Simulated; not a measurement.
Level of theory: DFT PBE, scalar-relativistic, plane waves, PAW. All cells share a 420 eV cutoff and Γ-centred k meshes spaced at most 0.3 Å⁻¹ (0.19 for metals, 2π included).

All energies are static (0 K, no zero-point motion). The comparison covers the computed candidates alone. For metals, differences of a few meV/atom aren't resolved. No run is spin-polarised.

4 distinct structures were compared, and only named types are asked about.

Which is lower for ZrGe2, the cuprite or the beta-cristobalite structure, and by how much?

The cuprite structure, by 360 meV/atom. It takes 36.6 Å³/atom against 76.3.

Run times: 7 of the runs behind this (PBE cell relaxation) took 25 s to 6.7 min of wall time each (median 72 s), on one thread of various AMD EPYC, Arm Neoverse and Intel Xeon processors (where recorded). Some shared hosts; development build.
